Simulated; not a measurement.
Wanted: the native input for a run.

```yaml
Task: relaxation of cell and atoms
Functional: revPBE
Potentials_or_basis: built-in PAW
Cutoff: "420 eV (not typed: the program's choice for these potentials)"
k_mesh: 9 × 9 × 9
Occupations: fermi-dirac, width 0.05 eV
Spin: no spin polarisation
```

The system is LaSi3Ir.

```
Ir La Si
1.0
    -2.13900    2.13900    4.91500
     2.13900   -2.13900    4.91500
     2.13900    2.13900   -4.91500
Ir La Si
1 1 3
Cartesian
  0.0000 0.0000 6.4416
  0.0000 0.0000 0.0000
  0.0000 0.0000 4.0421
  2.1390 0.0000 2.5705
  0.0000 2.1390 2.5705
```

One way to write it, as run:

input.yaml

```yaml
crystal:
  lattice:
    - [-2.139, 2.139, 4.915]
    - [2.139, -2.139, 4.915]
    - [2.139, 2.139, -4.915]
  atoms:
    - { symbol: Ir, position: [0.6553, 0.6553, 0.0] }
    - { symbol: La, position: [0.0, 0.0, 0.0] }
    - { symbol: Si, position: [0.4112, 0.4112, 0.0] }
    - { symbol: Si, position: [0.2615, 0.7615, 0.5] }
    - { symbol: Si, position: [0.7615, 0.2615, 0.5] }
hamiltonian:
  xc: revpbe
  pseudopotentials: { kind: paw }
kpoints:
  mp_grid: { grid: [9, 9, 9] }
scf:
  occupations: { method: fermi_dirac, width: 0.05 }
output:
  forces: true
  stress: true
relax:
  f_tol: 0.01
  max_steps: 40
  cell: { stress_tol: 0.05 }
```

Potentials or basis: built-in PAW.

The run is started by

```console
$ dft run input.yaml --threads 2 --pin off --max-ram 5632MiB --backend cpu --events-out ev --progress --plain --runs-dir out
```

It gave:

```yaml
Relaxed_volume: 18.50 Å³/atom
Relaxed_cell: a = 5.829 Å, b = 5.829 Å, c = 5.829 Å, α = 136.55°, β = 136.55°, γ = 63.14°
Space_group_after_relaxing_to_0.05_Å: I4mm (No. 107)
Energy_gained_by_relaxing: 7.0 meV/atom
Ionic_steps: 7
Pressure_after_relaxing: 0.0 GPa
```

Caveat: the plane-wave basis is chosen anew once the cell has moved, so the energies of steps on either side of that aren't comparable; the PAW data sets come from PBE, with cores solved anew for the run's functional, which leaves a small shift of forces and pressure.

Wall time 29 s on 2 threads of Intel(R) Xeon(R) 6975P-C (Granite Rapids), with other jobs on the host, peak memory 0.54 GiB.
